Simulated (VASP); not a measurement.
# CdSnAs2 (I-42d) in VASP: a series of runs, part 2 of 2

VASP 6.6.1. Earlier steps stand in the parts before.

## Step 3: Band structure, LDA

INCAR reads:

```
SYSTEM = CdSnAs2
PREC = Accurate
ENCUT = 520
EDIFF = 1E-6
ISMEAR = 0
SIGMA = 0.03
LREAL = .FALSE.
LASPH = .TRUE.
NELM = 80
ALGO = Fast
ISIF = 2
LWAVE = .FALSE.
LCHARG = .FALSE.
KPAR = 2
```

KPOINTS reads:

```
regular mesh
0
G
  8 8 8
  0 0 0
```

POSCAR reads:

```
CdSnAs2                                 
1.0
   -3.0563254840      3.0563254840      6.0024245142
    3.0563254840     -3.0563254840      6.0024245142
    3.0563254840      3.0563254840     -6.0024245142
  Cd              Sn              As            
     2     2     4
Direct
     1.0000000000000000    0.0000000000000000    0.0000000000000000
     0.7500000000000000    0.2500000000000000    0.5000000000000000
     0.2500000000000000    0.7500000000000000    0.5000000000000000
     0.5000000000000000    0.5000000000000000    0.0000000000000000
     0.6235418899467466    0.6250000000000000    0.4985418899467537
     0.3750000000000000    0.8735418899467466    0.9985418899467466
     0.1264581100532533    0.1250000000000000    0.5014581100532534
     0.8750000000000000    0.3764581100532463    0.0014581100532533
```

KPOINTS_OPT is that of step 2.

Potentials or basis: VASP PAW LDA potentials, release 64 (Cd, Sn_d, As).

The run is started by

```
> cat potpaw_LDA.64/Cd/POTCAR potpaw_LDA.64/Sn_d/POTCAR potpaw_LDA.64/As/POTCAR > POTCAR
> mpirun -np 2 vasp_std > vasp.out
```

Wall time 18 min (2 MPI ranks of Intel Xeon Platinum 8375C at 2.90GHz (Ice Lake), shared host); peak memory 0.9 GiB.

It converged, with:

* Free energy: -34.1843 eV
* Pressure: -1.6 GPa
* Largest force: 0.031 eV/Å
* Band gap along the path: none (metal or under the smearing width)

Forces on the atoms (eV/Å):
```
Cd   0.000  0.000  0.000
Cd   0.000  0.000  0.000
Sn   0.000  0.000  0.000
Sn   0.000  0.000  0.000
As   0.000  0.031  0.000
As   0.031  0.000  0.000
As   0.000 -0.031  0.000
As  -0.031  0.000  0.000
```

Stress tensor (GPa, compression positive):
```
-1.65  0.00  0.00
 0.00 -1.65  0.00
 0.00  0.00 -1.54
```

Levels at the corners of the path, in eV from the Fermi level:
```
point  band 33  band 34  band 35  band 36  band 37  band 38  band 39  band 40
    Γ    -2.17    -0.56    -0.06    -0.06     0.05     1.26     1.70     2.99
    X    -1.04    -1.04    -0.65    -0.65     0.51     0.51     2.32     2.32
    X    -1.04    -1.04    -0.65    -0.65     0.51     0.51     2.32     2.32
    Y    -1.13    -1.13    -0.97    -0.97     0.89     0.89     2.86     2.86
    Y    -1.13    -1.13    -0.97    -0.97     0.89     0.89     2.86     2.86
    S    -1.99    -1.71    -1.01    -0.71     1.40     1.88     1.90     2.72
    S    -1.99    -1.71    -1.01    -0.71     1.40     1.88     1.90     2.72
    Γ    -2.17    -0.56    -0.06    -0.06     0.05     1.26     1.70     2.99
    Γ    -2.17    -0.56    -0.06    -0.06     0.05     1.26     1.70     2.99
    Z    -1.62    -1.62    -1.14    -1.14     1.31     1.31     1.37     1.37
    Z    -1.62    -1.62    -1.14    -1.14     1.31     1.31     1.37     1.37
   S1    -1.99    -1.71    -1.01    -0.71     1.40     1.88     1.90     2.72
   S1    -1.99    -1.71    -1.01    -0.71     1.40     1.88     1.90     2.72
    N    -2.11    -1.56    -1.33    -0.80     1.79     2.08     2.43     3.26
    N    -2.11    -1.56    -1.33    -0.80     1.79     2.08     2.43     3.26
    P    -1.02    -1.02    -0.96    -0.96     1.19     1.19     1.96     1.96
    P    -1.02    -1.02    -0.96    -0.96     1.19     1.19     1.96     1.96
   Y1    -1.13    -1.13    -0.97    -0.97     0.89     0.89     2.86     2.86
   Y1    -1.13    -1.13    -0.97    -0.97     0.89     0.89     2.86     2.86
    Z    -1.62    -1.62    -1.14    -1.14     1.31     1.31     1.37     1.37
    X    -1.04    -1.04    -0.65    -0.65     0.51     0.51     2.32     2.32
    P    -1.02    -1.02    -0.96    -0.96     1.19     1.19     1.96     1.96
```

Caveat: spin-orbit coupling is left out, which moves the levels of the heavy elements.

## Step 4: Band structure, r2SCAN

INCAR, as its differences from that of step 3:

```diff
@@ -9,3 +9,3 @@
 NELM = 80
-ALGO = Fast
+ALGO = Normal
 ISIF = 2
@@ -13,2 +13,4 @@
 LCHARG = .FALSE.
+METAGGA = R2SCAN
+LMIXTAU = .TRUE.
 KPAR = 2
```

KPOINTS is that of step 3.

POSCAR is that of step 3.

KPOINTS_OPT is that of step 3.

Potentials or basis: VASP PAW PBE potentials, release 64 (Cd, Sn_d, As).

The run is started by

```
> cat potpaw_PBE.64/Cd/POTCAR potpaw_PBE.64/Sn_d/POTCAR potpaw_PBE.64/As/POTCAR > POTCAR
> mpirun -np 2 vasp_std > vasp.out
```

Run time: 59 min. Hardware: 2 MPI ranks of Intel Xeon Platinum 8375C at 2.90GHz (Ice Lake), shared host; peak memory 0.95 GiB.

It converged, with:

* Free energy: -150.0965 eV
* Pressure: 0.7 GPa
* Largest force: 0.159 eV/Å
* Band gap along the path: none (metal or under the smearing width)

Forces in eV/Å, atoms in the order of the input:
```
Cd   0.000  0.000  0.000
Cd   0.000  0.000  0.000
Sn   0.000  0.000  0.000
Sn   0.000  0.000  0.000
As   0.000 -0.159  0.000
As  -0.159  0.000  0.000
As   0.000  0.159  0.000
As   0.159  0.000  0.000
```

Levels at the corners of the path, in eV from the Fermi level:
| point | band 33 | band 34 | band 35 | band 36 | band 37 | band 38 | band 39 | band 40 |
| --- | --- | --- | --- | --- | --- | --- | --- | --- |
| Γ | -2.22 | -0.08 | -0.08 | -0.03 | 0.03 | 1.61 | 2.04 | 3.36 |
| X | -1.07 | -1.07 | -0.67 | -0.67 | 0.91 | 0.91 | 2.77 | 2.77 |
| X | -1.07 | -1.07 | -0.67 | -0.67 | 0.91 | 0.91 | 2.77 | 2.77 |
| Y | -1.16 | -1.16 | -0.97 | -0.97 | 1.26 | 1.26 | 3.31 | 3.31 |
| Y | -1.16 | -1.16 | -0.97 | -0.97 | 1.26 | 1.26 | 3.31 | 3.31 |
| S | -2.04 | -1.74 | -1.03 | -0.73 | 1.73 | 2.26 | 2.27 | 3.12 |
| S | -2.04 | -1.74 | -1.03 | -0.73 | 1.73 | 2.26 | 2.27 | 3.12 |
| Γ | -2.22 | -0.08 | -0.08 | -0.03 | 0.03 | 1.61 | 2.04 | 3.36 |
| Γ | -2.22 | -0.08 | -0.08 | -0.03 | 0.03 | 1.61 | 2.04 | 3.36 |
| Z | -1.67 | -1.67 | -1.17 | -1.17 | 1.67 | 1.67 | 1.68 | 1.68 |
| Z | -1.67 | -1.67 | -1.17 | -1.17 | 1.67 | 1.67 | 1.68 | 1.68 |
| S1 | -2.04 | -1.74 | -1.03 | -0.73 | 1.73 | 2.26 | 2.27 | 3.12 |
| S1 | -2.04 | -1.74 | -1.03 | -0.73 | 1.73 | 2.26 | 2.27 | 3.12 |
| N | -2.13 | -1.58 | -1.35 | -0.81 | 2.11 | 2.42 | 2.81 | 3.73 |
| N | -2.13 | -1.58 | -1.35 | -0.81 | 2.11 | 2.42 | 2.81 | 3.73 |
| P | -1.04 | -1.04 | -0.97 | -0.97 | 1.52 | 1.52 | 2.45 | 2.45 |
| P | -1.04 | -1.04 | -0.97 | -0.97 | 1.52 | 1.52 | 2.45 | 2.45 |
| Y1 | -1.16 | -1.16 | -0.97 | -0.97 | 1.26 | 1.26 | 3.31 | 3.31 |
| Y1 | -1.16 | -1.16 | -0.97 | -0.97 | 1.26 | 1.26 | 3.31 | 3.31 |
| Z | -1.67 | -1.67 | -1.17 | -1.17 | 1.67 | 1.67 | 1.68 | 1.68 |
| X | -1.07 | -1.07 | -0.67 | -0.67 | 0.91 | 0.91 | 2.77 | 2.77 |
| P | -1.04 | -1.04 | -0.97 | -0.97 | 1.52 | 1.52 | 2.45 | 2.45 |

Caveat: the PAW data sets were made with another functional, which shifts forces and pressure a little; spin-orbit coupling is left out, which moves the levels of the heavy elements.

## Step 5: The runs side by side

```csv
level,potentials or basis,further INCAR settings,pressure (GPa),largest force (eV/Å)
PBE,"VASP PAW PBE potentials, release 64 (Cd, Sn_d, As)",ALGO = Fast; EDIFF = 1e-06,2.7,0.04
LDA,"VASP PAW LDA potentials, release 64 (Cd, Sn_d, As)",ALGO = Fast; EDIFF = 1e-06,-1.6,0.03
r2SCAN,"VASP PAW PBE potentials, release 64 (Cd, Sn_d, As)",ALGO = Normal; EDIFF = 1e-06,0.7,0.16
```

Alike in all rows: task band structure; no spin polarisation; cell as given; k mesh 8 × 8 × 8; cutoff (eV) 520; smearing gaussian 0.03 eV.

Caveats: spin-orbit coupling is left out, which moves the levels of the heavy elements; the mesh misses the band edges, which the band path finds closer together (some runs); the PAW data sets were made with another functional, which shifts forces and pressure a little (some runs).

Total energies depend on the potentials used, so only differences within one code and one set of settings carry meaning.

## Step 6: Comparison with measurements

Step 2. A measured gap of CdSnAs2 is 0.278 eV (direct; 77 K; a printed reference work, data compilation, original work of 1975); the calculated 0.01 eV misses it by -0.27 eV. 2 values of this kind are on record (0.26 to 0.278 eV); this one was drawn at random. Spin-orbit coupling on As, Cd, Sn is left out. The value is that of PBE, without temperature or zero-point motion. Semilocal functionals fall short of measured gaps as a rule. The cell is a database's relaxed one, not the measured one, which moves gaps too.

Step 3. Measured gap of CdSnAs2: 0.278 eV (direct; 77 K; a printed reference work, data compilation, original work of 1975). This calculation gives 0.00 eV (-0.28 eV). 2 values of this kind are on record (0.26 to 0.278 eV); this one was drawn at random. Spin-orbit coupling on As, Cd, Sn is left out. The value is that of LDA, without temperature or zero-point motion. Semilocal functionals fall short of measured gaps as a rule. The cell is a database's relaxed one, not the measured one, which moves gaps too.

Step 4. Against the measured gap of CdSnAs2, 0.26 eV (direct; 300 K; a printed reference work, data compilation, original work of 1975), the calculated 0.00 eV is off by -0.26 eV. 2 values of this kind are on record (0.26 to 0.278 eV); this one was drawn at random. Spin-orbit coupling on As, Cd, Sn is left out. The value is that of r2SCAN, without temperature or zero-point motion. The cell is a database's relaxed one, not the measured one, which moves gaps too.
